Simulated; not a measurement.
Runs of the program on TiSi. The structure is orthorhombic, space group Cmmm (No. 65). Conventional cell: a = 3.632 Å, b = 4.235 Å, c = 3.804 Å, α = 90.00°, β = 90.00°, γ = 90.00°. Around Ti (site symmetry mmm) lie 8 Si at 2.63 to 2.85 Å and 4 Ti at 2.79 Å. Si (site symmetry mmm) has 8 Ti at 2.63 to 2.85 Å and 4 Si at 2.79 Å as nearest neighbours. The cell comes from a database or a generator and needn't be the stable form of this composition.

```tsv
level	gap on the mesh (eV)	pressure (GPa)	relaxed volume (Å³/atom)
PBE	none	0.0	14.62
PBE+D3(BJ)-ATM	none	0.0	(a)
PBE+D3(BJ)	none	0.0	13.89
PBE+D4	none	0.0	14.20
```

Alike in all rows: task relaxation of cell and atoms; potentials or basis built-in PAW; no spin polarisation; cell relaxed; k mesh 10 × 10 × 7; cutoff (eV) 420; smearing fermi-dirac 0.05 eV.

Question: Estimate the missing entries.

Answer: (a) 14.02.

Caveats: the plane-wave basis is chosen anew once the cell has moved, so the energies of steps on either side of that aren't comparable; pairwise dispersion overbinds metals, which lowers pressure and volume (some runs).

A gap of «none» marks a metal or a gap under the smearing width.

Run times: 4 timed runs behind this (inputs of 2 atoms) needed 5.6 to 8.9 s of wall time each, on 2 threads of Arm Neoverse V2. For example: PBE cell relaxation, 5.6 s; PBE+D3(BJ) cell relaxation, 8.3 s; PBE+D4 cell relaxation, 8.6 s. The times give a sense of scale, and aren't a controlled comparison. The hosts were shared, and the program was a development build.
